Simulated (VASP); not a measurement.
Sb2Ru:

```
Sb Ru
1.0
     5.95645    0.00000    0.00000
     0.00000    6.66059    0.00000
     0.00000    0.00000    3.17606
Sb Ru
4 2
Direct
  0.18244 0.35705 0.00000
  0.81756 0.64295 0.00000
  0.68244 0.14295 0.50000
  0.31756 0.85705 0.50000
  0.00000 0.00000 0.00000
  0.50000 0.50000 0.50000
```

Program: VASP 6.6.1. Alike in all runs: task band structure; cell as given; cutoff (eV) 520; smearing methfessel-paxton 0.1 eV.

Task: Order these runs on this cell by their pressure, lowest first.
A. level PBE; potentials or basis VASP PAW PBE potentials, release 64 (Sb, Ru_pv); spin SOC, no magnetisation; k mesh 4 × 4 × 6
B. level r2SCAN; potentials or basis VASP PAW PBE potentials, release 64 (Sb, Ru_pv); spin off; k mesh 6 × 6 × 12
C. level LDA; potentials or basis VASP PAW LDA potentials, release 64 (Sb, Ru_pv); spin off; k mesh 6 × 6 × 12

Result: C (-2.3 GPa), B (3.1 GPa), A (5.0 GPa).

Caveats: the PAW data sets were made with another functional, which shifts forces and pressure a little (some runs).

Wall-clock times with 6 atoms in the input: LDA band structure, 5 min; PBE band structure with spin-orbit coupling, 17 min; r2SCAN band structure, 21 min. They ran on 2 MPI ranks of AMD EPYC 9R45 (Zen 5). Each time covers all that its run computed. The hosts were shared with other jobs, which can slow a run.
